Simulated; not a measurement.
Ti3AlN (space group Pm-3m) relaxed with several functionals (plane waves to 420 eV, scalar-relativistic PAW, no spin-orbit coupling, symmetry kept). The database cell has 13.96 Å³/atom; its temperature or method isn't stated, so the comparison with it is no error of the functional. No moments.

```json
{"functional": "PBE", "conventional cell": "a = 4.127 Å, b = 4.127 Å, c = 4.127 Å, α = 90.00°, β = 90.00°, γ = 90.00°", "V (Å³/atom)": "14.05", "against the database cell (%)": "0.7", "gap on mesh (eV)": "0.00", "largest moment (μB)": "0.00"}
{"functional": "PBEsol", "conventional cell": "a = 4.086 Å, b = 4.086 Å, c = 4.086 Å, α = 90.00°, β = 90.00°, γ = 90.00°", "V (Å³/atom)": "13.64", "against the database cell (%)": "-2.2", "gap on mesh (eV)": "0.00", "largest moment (μB)": "0.00"}
{"functional": "PBE+D3(BJ)", "conventional cell": "a = 4.078 Å, b = 4.078 Å, c = 4.078 Å, α = 90.00°, β = 90.00°, γ = 90.00°", "V (Å³/atom)": "13.56", "against the database cell (%)": "-2.8", "gap on mesh (eV)": "0.00", "largest moment (μB)": "0.00"}
```

Run times: 3 of the runs behind this (inputs of 5 atoms) took 20 to 34 s of wall time each, on one thread of Intel Xeon 6975P-C (Granite Rapids) or Intel Xeon Platinum 8259CL (Skylake/Cascade Lake). The hosts were shared, so the times are rough. The program was a development build.
